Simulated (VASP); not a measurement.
Here is a VASP 6.6.1 calculation.

File INCAR:

```
SYSTEM = HfH3
PREC = Accurate
ENCUT = 520
EDIFF = 1E-6
ISMEAR = 0
SIGMA = 0.1
LREAL = .False.
LASPH = .True.
NELM = 100
ALGO = Fast
ISIF = 2
LWAVE = .False.
LCHARG = .True.
GGA = PS
LELF = .True.
LVHAR = .True.
NBANDS = 14
```

The input KPOINTS:

```
Automatic mesh
0
Gamma
  12 12 12
  0 0 0
```

POSCAR

```
HfH3
1.0
    3.2322424455      0.0308455400     -0.0308455400
    0.0308455400      3.2322424455     -0.0308455400
   -0.0308455400     -0.0308455400      3.2322424455
Hf H
1 3
Direct
    0.0017471329      0.0017471329     -0.0017471329
    0.0034119628      0.4904161128      0.4955752084
    0.5044247916      0.0034119628      0.5095838872
    0.4904161128      0.5044247916     -0.0034119628
```

Potentials or basis: VASP PAW PBE potentials, release 64 (Hf_pv, H).

Command:

```console
$ cat potpaw_PBE.64/Hf_pv/POTCAR potpaw_PBE.64/H/POTCAR > POTCAR
$ mpirun -np 1 vasp_std > vasp.out
```

Question: Predict the pressure.

Answer: -18.5 GPa.

Question: What does it give for the largest force?

Answer: 0.071 eV/Å.

Question: Predict the band gap on the k mesh.

Answer: None (metal or under the smearing width).

Forces in eV/Å, atoms in the order of the input:
```
Hf   0.002  0.002 -0.002
H   -0.036  0.057  0.023
H   -0.023 -0.036 -0.057
H    0.057 -0.023  0.036
```

Caveat: so large a pressure means that the cell lies far from this level's equilibrium, or that cutoff or potentials fall short; the potentials were made for another functional, which shifts forces and pressure. The run has no spin-orbit coupling, so splittings on Hf are missing.

Run time: the PBEsol single point behind this (4 atoms in its input) needed 35 s (wall time) on one MPI rank of Intel Xeon 6975P-C (Granite Rapids). The host was shared, so the time is rough.
